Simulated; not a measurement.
The system is MgTe.

```
Te Mg
1.0
     0.00000    2.97240    2.97240
     2.97240    0.00000    2.97240
     2.97240    2.97240    0.00000
Te Mg
1 1
Cartesian
  2.9724 2.9724 2.9724
  0.0000 0.0000 0.0000
```

The cell comes from a database or a generator and needn't be the stable form of this composition.

Base run:

```yaml
Program: an electronic-structure code
Functional: PBE0
Potentials_or_basis: built-in PAW
Cutoff: "420 eV (not typed: the program's choice for these potentials)"
k_mesh: 6 × 6 × 6
Occupations: fermi-dirac, width 0.05 eV
Spin: no spin polarisation
```

Its results: band gap on the k mesh 1.72 eV, indirect (least direct gap 3.70 eV); pressure -0.3 GPa.

Problem. The run is repeated on the same cell with these changes: functional from PBE0 to HSE06. What comes out?

Solution. Band gap on the k mesh 1.08 eV, indirect (least direct gap 3.06 eV); pressure -0.3 GPa.

Caveats: spin-orbit coupling is left out, which moves the levels of the heavy elements; the PAW data sets come from PBE, with cores solved anew for the run's functional, which leaves a small shift of forces and pressure; the thresholds are loose for stress.

Wall times with 2 atoms in the input: PBE0 band structure, 54 s; HSE06 band structure, 58 s. They ran on one NVIDIA H100 GPU, with 2 threads of AMD EPYC 7R13 (Zen 3). Each time covers all that its run computed. The hosts were shared, and the program was a development build.
